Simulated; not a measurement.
## Na₂Se, one cell by several methods

```xyz
3
Lattice="0.0000 3.4045 3.4045 3.4045 0.0000 3.4045 3.4045 3.4045 0.0000" Properties=species:S:1:pos:R:3 pbc="T T T"
Na    1.7023    1.7023    1.7023
Na    5.1067    5.1067    5.1067
Se    0.0000    0.0000    0.0000
```

Atom numbers follow the list: Na1, Na2, Se3.

Conventional cell: a = 6.809 Å, b = 6.809 Å, c = 6.809 Å, α = 90.00°, β = 90.00°, γ = 90.00°. Na (atom 1) is surrounded by 4 Se at 2.95 Å. Se (atom 3) is surrounded by 8 Na at 2.95 Å.

The cell is COD entry 1011378, as deposited and not checked against the literature; nothing was relaxed. It is an old determination, and later ones may differ.

Methods: DFT, PBE, PAW with the program's default frozen-core files, scalar-relativistic; DFT, PBE, all-electron PAW with datasets made for the crystal, scalar-relativistic; DFT, PBE, all-electron LAPW, scalar-relativistic.

For PAW: a Γ-centred 6×6×6 k mesh, Fermi–Dirac smearing of 0.02 eV, cutoff 420 eV, no spin polarisation. The crystal-made all-electron datasets (AE datasets) take a cutoff of 160 eV at this cell. LAPW targets a basis error of 0.5 meV/atom. The runs share mesh, smearing and spin set-up. Plane-wave (PAW) pressures include the program's estimate of the Pulay term.

Stress and pressure are positive in compression.

Levels count from the top of the valence band.

| quantity | PAW | AE datasets | LAPW |
| --- | --- | --- | --- |
| pressure (GPa) | 0.43 | 0.45 | 0.45 |
| band gap (eV) | 2.061 | 2.061 | 2.061 |
| highest filled level at Γ (eV) | 0.000 | 0.000 | 0.000 |
| lowest empty level at Γ (eV) | 2.061 | 2.061 | 2.061 |
| highest filled level at X (eV) | -0.518 | -0.517 | -0.517 |
| lowest empty level at X (eV) | 3.499 | 3.499 | 3.499 |
| highest filled level at W (eV) | -0.645 | -0.644 | -0.644 |
| lowest empty level at W (eV) | 4.559 | 4.559 | 4.559 |

PAW's pressure differs from the LAPW value by -0.02 GPa.

Run times: 3 timed runs behind this (inputs of 3 atoms) needed 14 to 24 s of wall time each, on one thread (processor not recorded). Launch command: `dft run input.yaml --threads 1 --pin off --max-ram 3072MiB --backend cpu --events-out ev --progress --plain --runs-dir out`. The program was a development build.
